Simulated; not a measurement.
## Sr₂CdPt₂, one cell by several methods

```xyz
5
Lattice="-2.2798 2.9676 4.5937 2.2798 -2.9676 4.5937 2.2798 2.9676 -4.5937" Properties=species:S:1:pos:R:3 pbc="T T T"
Sr    0.0000    2.9676    1.8370
Sr    2.2798    0.0000    2.7567
Cd    0.0000    0.0000    0.0000
Pt    0.0000    1.3671    4.5937
Pt    2.2798    1.6005    0.0000
```

Atoms are numbered in the order listed.

The structure is an experimental refinement, used without relaxation.

No spin–orbit coupling, which matters for the heavy atoms here.

All numbers are computed: DFT, PBE, PAW with the program's default frozen-core files, scalar-relativistic; DFT, PBE, all-electron PAW with datasets made for the crystal, scalar-relativistic; DFT, PBE, all-electron LAPW, scalar-relativistic.

For PAW: a Γ-centred 6×8×9 k mesh, Fermi–Dirac smearing of 0.08 eV, cutoff 420 eV, no spin polarisation; this mesh doesn't keep the crystal's whole symmetry, which leaves small spurious terms. The crystal-made all-electron datasets (AE datasets) take a cutoff of 260 eV at this cell. LAPW targets a basis error of 1 meV/atom. The runs share mesh, smearing and spin set-up. Plane-wave (PAW) pressures include the program's estimate of the Pulay term.

Stress and pressure are positive in compression.

No spin–orbit coupling: at heavy atoms the gradients can be off by tens of per cent for that reason.

In a metal, gradients converge slowly with the k mesh: the values move by tens of per cent from one mesh to another, at times in sign, so only the comparison on one mesh counts.

Levels count from the Fermi level.

```
                             quantity     PAW  AE datasets    LAPW
                       pressure (GPa)    1.66         1.66    1.66
                      stress xx (GPa)    1.95         1.95    1.95
                      stress yy (GPa)    1.85         1.85    1.85
                      stress zz (GPa)    1.18         1.18    1.18
               force on Pt4, y (eV/Å)  -0.110       -0.110  -0.110
      highest filled level at F2 (eV)  -0.146       -0.147  -0.146
        lowest empty level at F2 (eV)   0.784        0.784   0.784
       highest filled level at Γ (eV)  -0.046       -0.047  -0.047
         lowest empty level at Γ (eV)   0.447        0.446   0.446
       highest filled level at X (eV)  -1.308       -1.308  -1.307
         lowest empty level at X (eV)   1.238        1.238   1.238
field gradient Vzz at Cd3 (10²¹ V/m²)   16.29        16.45       –
```

PAW's pressure differs from the LAPW value by about 0.01 GPa or less.

Time and hardware: 3 timed runs behind this (inputs of 5 atoms) needed 65 s to 6.1 min of wall time each, on 2 threads (processor not recorded). The program was a development build.
